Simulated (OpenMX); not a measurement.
CdO:

```xyz
4
Lattice="3.6439 0.0000 0.0000 -1.8219 3.1557 0.0000 0.0000 0.0000 5.7285" Properties=species:S:1:pos:R:3 pbc="T T T"
Cd    0.0000    2.1038    5.7208
Cd    1.8219    1.0519    2.8566
O     0.0000    2.1038    2.2126
O     1.8219    1.0519    5.0768
```

Measurements of this composition are mostly on another form, of space group No. 225.

Base run:

```yaml
Program: OpenMX 3.8.5
Functional: PBE
Potentials_or_basis: OpenMX 2013 PBE set, Cd7.0-s3p2d2, O6.0-s2p2d1, grid cutoff 500 Ry
k_mesh: 7 × 7 × 5
Occupations: fermi-dirac, width 0.05 eV
Spin: no spin polarisation
```

Its results: band gap on the k mesh none (metal or under the smearing width); pressure 3.4 GPa; largest force 0.059 eV/Å.

The run is repeated on the same cell with these changes: dispersion from none to D4. What comes out?

Band gap on the k mesh none (metal or under the smearing width); pressure 0.9 GPa; largest force 0.061 eV/Å.

Dispersion adds attraction, which lowers the pressure at fixed volume and, as a term added to the energy, leaves the levels alone.

Caveats: the basis of atomic orbitals isn't converged, which shifts pressures, moduli and gaps; pairwise dispersion overbinds metals, which lowers pressure and volume (some runs).

Wall-clock times with 4 atoms in the input: PBE single point, 2 min; PBE+D4 single point, 2 min. They ran on one thread of Arm Neoverse V2. The times give a sense of scale, and aren't a controlled comparison. The hosts were shared with other jobs, which can slow a run.
